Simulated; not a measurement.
Space group P6/mmm (No. 191). a = 4.784 Å, b = 4.784 Å, c = 4.109 Å, α = 90.00°, β = 90.00°, γ = 120.00°
| atom | site | symmetry | x | y | z |
| --- | --- | --- | --- | --- | --- |
| Ba | 1a | 6/mmm | 0.0000 | 0.0000 | 0.0000 |
| Au | 2d | -6m2 | 0.3333 | 0.6667 | 0.5000 |

Equation of state of this BaAu2 structure (not necessarily the ground state), with shape and atoms relaxed at each volume where symmetry leaves them free. It has no gap at any of these volumes. All numbers below come from DFT PBEsol, scalar-relativistic, plane waves, PAW.

Cutoff 420 eV; k points 12×12×10 on the computed 3-atom cell (Γ-centred); Gaussian smearing, width 0.10 eV; no spin polarisation.

| V (Å³/atom) | E − E(largest V) (meV/atom) | P (GPa) |
| --- | --- | --- |
| 25.516 | 1.31 | 2.98 |
| 26.330 | -9.63 | 1.34 |
| 27.144 | -12.88 | -0.01 |
| 27.959 | -9.48 | -1.27 |
| 28.773 | 0.00 | -2.42 |

Task: Fit a third-order Birch–Murnaghan equation to E(V).

Result: V0 = 27.12 Å³/atom, B0 = 44 GPa, B0' = 3.0.

Spin-orbit coupling is left out, which matters for the bands of heavy elements.

Wall time of the runs with 3 atoms in the input, where recorded: PBEsol fixed-volume relaxation (4 runs), 47 to 52 s each; PBEsol cell relaxation, 65 s. They ran on one thread of Arm Neoverse V2. This isn't a like-for-like benchmark. The hosts were shared, so the times are rough. The program was a development build.
